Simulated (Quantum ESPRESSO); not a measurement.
# PtS (P4_2/mmc) in Quantum ESPRESSO: a series of runs

The runs below take PtS through band structure, with LDA, PBEsol, r2SCAN.

Everything below comes from runs of Quantum ESPRESSO 7.5. Logs are shortened: lines on timing, memory, paths and dates and some standing lists are left out, and cuts for length are marked.

## 1. The structure

It takes space group P4_2/mmc (No. 131, tetragonal). The conventional cell has a = 3.494 Å, b = 3.494 Å, c = 6.116 Å, α = 90.00°, β = 90.00°, γ = 90.00°. Pt (site symmetry mmm) is surrounded by 4 S at 2.32 Å. Around S (site symmetry -4m2) lie 4 Pt at 2.32 Å.

The cell comes from a database or a generator and needn't be the stable form of this composition.

## 2. Band structure, LDA

pw.in reads:

```
&CONTROL
  calculation = 'scf'
  prefix = 'pwscf'
  outdir = './tmp'
  pseudo_dir = './pseudo'
  tprnfor = .true.
  tstress = .true.
  disk_io = 'low'
/
&SYSTEM
  ibrav = 0
  celldm(1) = 8
  nat = 4
  ntyp = 2
  ecutwfc = 45
  ecutrho = 360
  nbnd = 31
  occupations = 'smearing'
  smearing = 'fd'
  degauss = 0.00367493
/
&ELECTRONS
  conv_thr = 8d-10
  electron_maxstep = 120
  mixing_beta = 0.5
/
ATOMIC_SPECIES
Pt   195.0840 pt_lda_v1.4.uspp.F.UPF
S     32.0600 s_lda_v1.4.uspp.F.UPF
CELL_PARAMETERS alat
  0.8254469528357   0.0000000000000   0.0000000000000
  0.0000000000000   0.8254469528357   0.0000000000000
  0.0000000000000   0.0000000000000   1.4447650437277
ATOMIC_POSITIONS crystal
Pt     0.0000000000    0.5000000000    0.0000000000
Pt     0.5000000000    0.0000000000    0.5000000000
S      0.0000000000    0.0000000000    0.2500000000
S      0.0000000000    0.0000000000    0.7500000000
K_POINTS automatic
8 8 5 0 0 0
```

bands.in reads:

```
&CONTROL
  calculation = 'bands'
  prefix = 'pwscf'
  outdir = './tmp'
  pseudo_dir = './pseudo'
  disk_io = 'low'
  verbosity = 'high'
/
&SYSTEM
  ibrav = 0
  celldm(1) = 8
  nat = 4
  ntyp = 2
  ecutwfc = 45
  ecutrho = 360
  nbnd = 31
  occupations = 'smearing'
  smearing = 'fd'
  degauss = 0.00367493
/
&ELECTRONS
  conv_thr = 1d-08
  electron_maxstep = 120
  mixing_beta = 0.5
  diago_full_acc = .true.
  startingwfc = 'random'
/
ATOMIC_SPECIES
Pt   195.0840 pt_lda_v1.4.uspp.F.UPF
S     32.0600 s_lda_v1.4.uspp.F.UPF
CELL_PARAMETERS alat
  0.8254469528357   0.0000000000000   0.0000000000000
  0.0000000000000   0.8254469528357   0.0000000000000
  0.0000000000000   0.0000000000000   1.4447650437277
ATOMIC_POSITIONS crystal
Pt     0.0000000000    0.5000000000    0.0000000000
Pt     0.5000000000    0.0000000000    0.5000000000
S      0.0000000000    0.0000000000    0.2500000000
S      0.0000000000    0.0000000000    0.7500000000
K_POINTS crystal
60
 0.0000000000  0.0000000000  0.0000000000 1
 0.0000000000  0.0833333333  0.0000000000 1
 0.0000000000  0.1666666667  0.0000000000 1
 0.0000000000  0.2500000000  0.0000000000 1
 0.0000000000  0.3333333333  0.0000000000 1
 0.0000000000  0.4166666667  0.0000000000 1
 0.0000000000  0.5000000000  0.0000000000 1
 0.0833333333  0.5000000000  0.0000000000 1
 0.1666666667  0.5000000000  0.0000000000 1
 0.2500000000  0.5000000000  0.0000000000 1
 0.3333333333  0.5000000000  0.0000000000 1
 0.4166666667  0.5000000000  0.0000000000 1
 0.5000000000  0.5000000000  0.0000000000 1
 0.4444444444  0.4444444444  0.0000000000 1
 0.3888888889  0.3888888889  0.0000000000 1
 0.3333333333  0.3333333333  0.0000000000 1
 0.2777777778  0.2777777778  0.0000000000 1
 0.2222222222  0.2222222222  0.0000000000 1
 0.1666666667  0.1666666667  0.0000000000 1
 0.1111111111  0.1111111111  0.0000000000 1
 0.0555555556  0.0555555556  0.0000000000 1
 0.0000000000  0.0000000000  0.0000000000 1
 0.0000000000  0.0000000000  0.1666666667 1
 0.0000000000  0.0000000000  0.3333333333 1
 0.0000000000  0.0000000000  0.5000000000 1
 0.0000000000  0.0714285714  0.5000000000 1
 0.0000000000  0.1428571429  0.5000000000 1
 0.0000000000  0.2142857143  0.5000000000 1
 0.0000000000  0.2857142857  0.5000000000 1
 0.0000000000  0.3571428571  0.5000000000 1
 0.0000000000  0.4285714286  0.5000000000 1
 0.0000000000  0.5000000000  0.5000000000 1
 0.0714285714  0.5000000000  0.5000000000 1
 0.1428571429  0.5000000000  0.5000000000 1
 0.2142857143  0.5000000000  0.5000000000 1
 0.2857142857  0.5000000000  0.5000000000 1
 0.3571428571  0.5000000000  0.5000000000 1
 0.4285714286  0.5000000000  0.5000000000 1
 0.5000000000  0.5000000000  0.5000000000 1
 0.4545454545  0.4545454545  0.5000000000 1
 0.4090909091  0.4090909091  0.5000000000 1
 0.3636363636  0.3636363636  0.5000000000 1
 0.3181818182  0.3181818182  0.5000000000 1
 0.2727272727  0.2727272727  0.5000000000 1
 0.2272727273  0.2272727273  0.5000000000 1
 0.1818181818  0.1818181818  0.5000000000 1
 0.1363636364  0.1363636364  0.5000000000 1
 0.0909090909  0.0909090909  0.5000000000 1
 0.0454545455  0.0454545455  0.5000000000 1
 0.0000000000  0.0000000000  0.5000000000 1
 0.0000000000  0.5000000000  0.0000000000 1
 0.0000000000  0.5000000000  0.1250000000 1
 0.0000000000  0.5000000000  0.2500000000 1
 0.0000000000  0.5000000000  0.3750000000 1
 0.0000000000  0.5000000000  0.5000000000 1
 0.5000000000  0.5000000000  0.0000000000 1
 0.5000000000  0.5000000000  0.1250000000 1
 0.5000000000  0.5000000000  0.2500000000 1
 0.5000000000  0.5000000000  0.3750000000 1
 0.5000000000  0.5000000000  0.5000000000 1
```

Potentials or basis: GBRV 1.5 LDA.

Launch:

```bash
OMP_NUM_THREADS=1 mpirun -n 2 pw.x -nk 2 -in pw.in > pw.out
OMP_NUM_THREADS=1 mpirun -n 2 pw.x -nk 2 -in bands.in > bands.out
```

pw.out:

```text
This program is part of the open-source Quantum ESPRESSO suite
     for quantum simulation of materials; please cite
[... 13 lines left out ...]
     --------------------
     sticks:   dense  smooth     PW     G-vecs:    dense   smooth      PW
     Sum        1245     621    185                58025    20525    3443

     Using Slab Decomposition

     bravais-lattice index     =            0
     lattice parameter (alat)  =       8.0000  a.u.
     unit-cell volume          =     504.0174 (a.u.)^3
     number of atoms/cell      =            4
     number of atomic types    =            2
     number of electrons       =        44.00
     number of Kohn-Sham states=           31
     kinetic-energy cutoff     =      45.0000  Ry
     charge density cutoff     =     360.0000  Ry
     scf convergence threshold =      8.0E-10
     mixing beta               =       0.5000
     number of iterations used =            8  plain     mixing
     Exchange-correlation=  SLA  PZ   NOGX NOGC
                           (   1   1   0   0   0   0   0)

     celldm(1)=   8.000000  celldm(2)=   0.000000  celldm(3)=   0.000000
     celldm(4)=   0.000000  celldm(5)=   0.000000  celldm(6)=   0.000000

     crystal axes: (cart. coord. in units of alat)
               a(1) = (   0.825447   0.000000   0.000000 )
               a(2) = (   0.000000   0.825447   0.000000 )
               a(3) = (   0.000000   0.000000   1.444765 )

     reciprocal axes: (cart. coord. in units 2 pi/alat)
               b(1) = (  1.211465  0.000000  0.000000 )
               b(2) = (  0.000000  1.211465  0.000000 )
               b(3) = (  0.000000  0.000000  0.692154 )

     PseudoPot. # 1 for Pt read from file:
     pt_lda_v1.4.uspp.F.UPF
     Pseudo is Ultrasoft + core correction, Zval = 16.0
     Generated by new atomic code, or converted to UPF format
     Using radial grid of  985 points,  6 beta functions with:
                l(1) =   0
                l(2) =   0
                l(3) =   1
                l(4) =   1
                l(5) =   2
                l(6) =   2
     Q(r) pseudized with  8 coefficients,  rinner =    1.300   1.300   1.300
                                                       1.300   1.300

     PseudoPot. # 2 for S  read from file:
     s_lda_v1.4.uspp.F.UPF
     Pseudo is Ultrasoft + core correction, Zval =  6.0
     Generated by new atomic code, or converted to UPF format
     Using radial grid of  907 points,  6 beta functions with:
                l(1) =   0
                l(2) =   0
                l(3) =   1
                l(4) =   1
                l(5) =   2
                l(6) =   2
     Q(r) pseudized with  8 coefficients,  rinner =    1.300   1.300   1.300
                                                       1.300   1.300

     atomic species   valence    mass     pseudopotential
     Pt               16.00   195.08400     Pt( 1.00)
     S                 6.00    32.06000     S ( 1.00)

     16 Sym. Ops., with inversion, found ( 8 have fractional translation)

   Cartesian axes

     site n.     atom                  positions (alat units)
         1        Pt     tau(   1) = (   0.0000000   0.4127235   0.0000000  )
         2        Pt     tau(   2) = (   0.4127235   0.0000000   0.7223825  )
         3        S      tau(   3) = (   0.0000000   0.0000000   0.3611913  )
         4        S      tau(   4) = (   0.0000000   0.0000000   1.0835738  )

     number of k points=    45  Fermi-Dirac smearing, width (Ry)=  0.0037
                       cart. coord. in units 2pi/alat
        k(    1) = (   0.0000000   0.0000000   0.0000000), wk =   0.0062500
        k(    2) = (   0.0000000   0.0000000   0.1384308), wk =   0.0125000
        k(    3) = (   0.0000000   0.0000000   0.2768616), wk =   0.0125000
        k(    4) = (   0.0000000   0.1514331   0.0000000), wk =   0.0250000
        k(    5) = (   0.0000000   0.1514331   0.1384308), wk =   0.0500000
        k(    6) = (   0.0000000   0.1514331   0.2768616), wk =   0.0500000
[... 37 lines left out ...]
        k(   44) = (  -0.6057324  -0.6057324   0.1384308), wk =   0.0125000
        k(   45) = (  -0.6057324  -0.6057324   0.2768616), wk =   0.0125000

     Dense  grid:    58025 G-vectors     FFT dimensions: (  40,  40,  72)

     Smooth grid:    20525 G-vectors     FFT dimensions: (  30,  30,  50)

     Check: negative core charge=   -0.000001

     Initial potential from superposition of free atoms

     starting charge      42.9999, renormalised to      44.0000

     negative rho (up, down):  3.741E-01 0.000E+00
     Starting wfcs are   32 randomized atomic wfcs

     Self-consistent Calculation

     iteration #  1     ecut=    45.00 Ry     beta= 0.50
     Davidson diagonalization with overlap
     ethr =  1.00E-02,  avg # of iterations =  5.8

     negative rho (up, down):  3.441E-01 0.000E+00

     total energy              =    -468.70255211 Ry
     estimated scf accuracy    <       2.95984210 Ry

     iteration #  2     ecut=    45.00 Ry     beta= 0.50
     Davidson diagonalization with overlap
     ethr =  6.73E-03,  avg # of iterations =  2.0

     negative rho (up, down):  3.502E-01 0.000E+00

     total energy              =    -469.65853235 Ry
     estimated scf accuracy    <       1.54955886 Ry

     iteration #  3     ecut=    45.00 Ry     beta= 0.50
     Davidson diagonalization with overlap
     ethr =  3.52E-03,  avg # of iterations =  1.3

     negative rho (up, down):  3.481E-01 0.000E+00

     total energy              =    -469.90566317 Ry
     estimated scf accuracy    <       0.02063652 Ry

     iteration #  4     ecut=    45.00 Ry     beta= 0.50
     Davidson diagonalization with overlap
     ethr =  4.69E-05,  avg # of iterations =  6.5
[... 37 lines left out ...]
     negative rho (up, down):  3.455E-01 0.000E+00

     total energy              =    -469.92260426 Ry
     estimated scf accuracy    <          1.0E-08 Ry

     iteration #  9     ecut=    45.00 Ry     beta= 0.50
     Davidson diagonalization with overlap
     ethr =  2.27E-11,  avg # of iterations =  6.9

     negative rho (up, down):  3.455E-01 0.000E+00

     total energy              =    -469.92260429 Ry
     estimated scf accuracy    <          6.4E-09 Ry

     iteration # 10     ecut=    45.00 Ry     beta= 0.50
     Davidson diagonalization with overlap
     ethr =  1.45E-11,  avg # of iterations =  2.0

     negative rho (up, down):  3.455E-01 0.000E+00

     End of self-consistent calculation

          k = 0.0000 0.0000 0.0000 (  2541 PWs)   bands (ev):

   -41.1716 -41.1716 -41.0839 -41.0744 -40.3356 -40.3356  -3.7299  -1.5465
     2.7982   5.3612   5.3612   7.3466   8.2675   8.6897   8.9241   8.9241
     9.4478   9.4478   9.4904   9.6957   9.7947  10.1697  15.0230  15.0230
    15.1000  16.6833  18.5273  18.6335  19.1310  19.1310  21.5504

          k = 0.0000 0.0000 0.1384 (  2529 PWs)   bands (ev):

   -41.1716 -41.1716 -41.0830 -41.0753 -40.3356 -40.3356  -3.5890  -1.8871
     3.3408   5.3818   5.3818   7.0438   8.3530   8.4410   8.4410   8.5768
     9.5182   9.5696   9.7641   9.8941  10.1537  10.1537  14.3855  14.3855
    15.6546  16.9156  18.4323  18.4648  19.9086  19.9086  21.6107

          k = 0.0000 0.0000 0.2769 (  2544 PWs)   bands (ev):

   -41.1716 -41.1716 -41.0806 -41.0777 -40.3356 -40.3356  -3.1808  -2.5615
     4.5851   5.4170   5.4170   5.9960   8.0698   8.0698   8.5335   8.5595
     9.3581   9.4725   9.5920   9.6859  11.0865  11.0865  13.3212  13.3212
    16.7227  17.3043  18.0543  18.1747  21.3874  21.3874  21.8381

          k = 0.0000 0.1514 0.0000 (  2552 PWs)   bands (ev):

   -41.1747 -41.1715 -41.0833 -41.0745 -40.3375 -40.3354  -3.6158  -1.5814
     2.9531   5.3949   5.4160   7.1258   7.8004   8.5562   8.7456   9.1855
     9.1927   9.4582   9.5035   9.9062  10.1169  10.3722  14.4481  14.9066
    15.4397  17.1986  17.3702  19.2336  19.2784  19.3894  21.9598

          k = 0.0000 0.1514 0.1384 (  2541 PWs)   bands (ev):
[... 244 lines left out ...]
          k = 0.4543-0.6057 0.0000 (  2582 PWs)   bands (ev):

   -41.1928 -41.1871 -41.0761 -41.0758 -40.3481 -40.3450  -1.9896  -1.9571
     4.5527   4.9154   5.4637   5.8347   7.3471   7.8952   8.6791   8.6935
     8.9138   9.2893   9.5423   9.8473  10.7690  11.5762  12.1415  13.7062
    15.5061  16.0188  17.5752  18.8573  19.1616  20.8875  22.2045

          k = 0.4543-0.6057 0.1384 (  2578 PWs)   bands (ev):

   -41.1925 -41.1875 -41.0760 -41.0758 -40.3479 -40.3451  -2.0288  -1.9166
     4.6829   4.9655   5.5851   5.7571   6.8907   7.3913   8.4259   9.1881
     9.4532   9.4825   9.4857   9.6776  10.8716  11.5009  12.4147  14.0226
    14.8166  15.8882  17.5911  18.5732  19.8827  21.0668  21.5969

          k = 0.4543-0.6057 0.2769 (  2572 PWs)   bands (ev):

   -41.1917 -41.1882 -41.0760 -41.0758 -40.3476 -40.3454  -2.0601  -1.8834
     4.9978   5.1219   5.4998   5.9271   6.1958   6.7830   8.6315   9.0271
     9.2625   9.3757  10.1239  10.2468  10.9475  11.3827  12.9892  13.7833
    14.7454  15.4900  17.6236  17.9171  20.2222  20.8435  21.9030

          k =-0.6057-0.6057 0.0000 (  2572 PWs)   bands (ev):

   -41.1940 -41.1888 -41.0757 -41.0757 -40.3486 -40.3462  -1.9872  -1.8095
     4.5608   4.5608   5.5143   6.2788   7.8615   7.8615   8.1668   8.6541
     8.6541   9.3053   9.3053   9.7264  11.5947  11.5947  11.9754  12.8245
    15.8142  17.3656  17.3656  17.3803  18.6845  20.9224  22.7995

          k =-0.6057-0.6057 0.1384 (  2572 PWs)   bands (ev):

   -41.1935 -41.1893 -41.0757 -41.0757 -40.3484 -40.3464  -1.9713  -1.8276
     4.7062   4.7062   5.5849   6.2028   7.0569   7.0569   8.2655   9.1946
     9.1946   9.4771   9.5830   9.5830  11.5537  11.5537  12.1841  13.2504
    14.9935  16.7342  17.3856  17.3856  19.8124  21.4776  21.6188

          k =-0.6057-0.6057 0.2769 (  2576 PWs)   bands (ev):

   -41.1922 -41.1906 -41.0757 -41.0757 -40.3478 -40.3470  -1.9288  -1.8739
     5.0826   5.0826   5.7718   6.0074   6.1773   6.1773   8.5523   8.9915
     9.2414   9.2414  10.3679  10.3679  11.4292  11.4292  12.7970  13.7730
    14.2526  15.4990  17.4325  17.4325  20.4098  20.4098  21.9315

     the Fermi energy is    11.8378 ev

!    total energy              =    -469.92260429 Ry
     estimated scf accuracy    <          4.1E-10 Ry
     smearing contrib. (-TS)   =      -0.00001848 Ry
     internal energy E=F+TS    =    -469.92258581 Ry

     The total energy is F=E-TS. E is the sum of the following terms:
     one-electron contribution =    -132.20926102 Ry
     hartree contribution      =      90.97826025 Ry
     xc contribution           =    -130.44285150 Ry
     ewald contribution        =    -298.24873353 Ry

     convergence has been achieved in  10 iterations

     negative rho (up, down):  3.455E-01 0.000E+00

     Forces acting on atoms (cartesian axes, Ry/au):

     atom    1 type  1   force =     0.00000000    0.00000000    0.00000000
     atom    2 type  1   force =     0.00000000    0.00000000    0.00000000
     atom    3 type  2   force =     0.00000000    0.00000000   -0.00000000
     atom    4 type  2   force =     0.00000000    0.00000000    0.00000000

     Total force =     0.000000     Total SCF correction =     0.000000

     Computing stress (Cartesian axis) and pressure

     negative rho (up, down):  3.455E-01 0.000E+00
          total   stress  (Ry/bohr**3)                   (kbar)     P=      -62.90
  -0.00038088   0.00000000   0.00000000          -56.03        0.00        0.00
   0.00000000  -0.00038088   0.00000000            0.00      -56.03        0.00
   0.00000000   0.00000000  -0.00052092            0.00        0.00      -76.63

=------------------------------------------------------------------------------=
   JOB DONE.
=------------------------------------------------------------------------------=
```

It took 88 s on 2 MPI ranks of Intel Xeon Platinum 8259CL at 2.50GHz (Skylake/Cascade Lake), shared host; peak memory 0.38 GiB.

Results:

```
Free energy             : -6393.6227 eV
Pressure                : -6.3 GPa
Band gap on the k mesh  : 0.38 eV, direct
Band gap along the path : 0.38 eV, direct
```

Levels at the corners of the path, in eV from the valence-band top:
```
point  band 19  band 20  band 21  band 22  band 23  band 24  band 25  band 26
    Γ    -2.10    -1.90    -1.80    -1.42     3.43     3.43     3.51     5.09
    X    -2.07    -0.92    -0.43    -0.31     1.27     2.64     2.76     4.87
    M    -2.29    -1.87     0.00     0.00     0.38     1.23     4.22     5.77
    Γ    -2.10    -1.90    -1.80    -1.42     3.43     3.43     3.51     5.09
    Z    -1.96    -1.96    -0.30    -0.30     1.49     1.49     5.57     5.57
    R    -1.96    -1.85    -1.81    -0.53     2.06     3.47     3.73     5.54
    A    -1.09    -1.09    -0.21    -0.21     1.65     1.65     3.27     3.27
    Z    -1.96    -1.96    -0.30    -0.30     1.49     1.49     5.57     5.57
    X    -2.07    -0.92    -0.43    -0.31     1.27     2.64     2.76     4.87
    R    -1.96    -1.85    -1.81    -0.53     2.06     3.47     3.73     5.54
    M    -2.29    -1.87     0.00     0.00     0.38     1.23     4.22     5.77
    A    -1.09    -1.09    -0.21    -0.21     1.65     1.65     3.27     3.27
```

Caveat: some levels on the path didn't converge; spin-orbit coupling is left out, which moves the levels of the heavy elements.

[end of part 1 of 2]
